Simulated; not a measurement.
All numbers below come from DFT PBE, scalar-relativistic, plane waves, PAW. All cells share a 420 eV cutoff and Γ-centred k meshes spaced at most about 0.3 Å⁻¹ (about 0.25 or finer for metals, 2π included). No spin polarisation.

These are static total energies at zero pressure.

**Question.** Which of these relaxed structures of InSe is the lowest in energy?
A.

```
In Se
1.0
     6.70175    0.00000    0.00000
    -3.35087    5.80388    0.00000
     0.00000    0.00000    4.34255
In Se
3 3
Direct
  0.50000 0.00000 0.00000
  0.50000 0.50000 0.00000
  0.00000 0.50000 0.00000
  0.00000 0.00000 0.00000
  0.33333 0.66667 0.50000
  0.66667 0.33333 0.50000
```

B.

```
In Se
1.0
     3.63204    0.00000    0.00000
     0.00000    3.63204    0.00000
     0.00000    0.00000    3.63204
In Se
1 1
Direct
  0.50000 0.50000 0.50000
  0.00000 0.00000 0.00000
```

C.

```
In Se
1.0
     0.00000    2.96051    2.96051
     2.96051    0.00000    2.96051
     2.96051    2.96051    0.00000
In Se
1 1
Direct
  0.00000 0.00000 0.00000
  0.50000 0.50000 0.50000
```

**Answer.** C. The next of these, B, lies 245 meV/atom higher. Forms: C rock salt type, Fm-3m; B caesium chloride type, Pm-3m; A P6/mmm. Counting Se atoms around In (those within 1.25 times the shortest such distance or 1.15 times the sum of covalent radii, 1.27 where that leaves under three; a plus sign parts nearer from farther groups; the shortest distance is added where it exceeds 1.18 times the sum of covalent radii): C has In 6; B has In 8 from 3.1 Å; A has In 4+2. All come from invented guesses. The lowest form computed isn't among them: it has space group P6_3/mmc (No. 194), 33.8 Å³/atom, is reached from a cell as deposited in COD and lies 88 meV/atom below the best shown.

In Fm-3m, Pm-3m, P6/mmm an odd number of electrons in the primitive cell allows no gap without spin; a larger cell or a magnetic state could open one. Cells relaxed within their symmetry can be saddle points. Some candidate types were left out of the draw beforehand, so a known form may be missing.
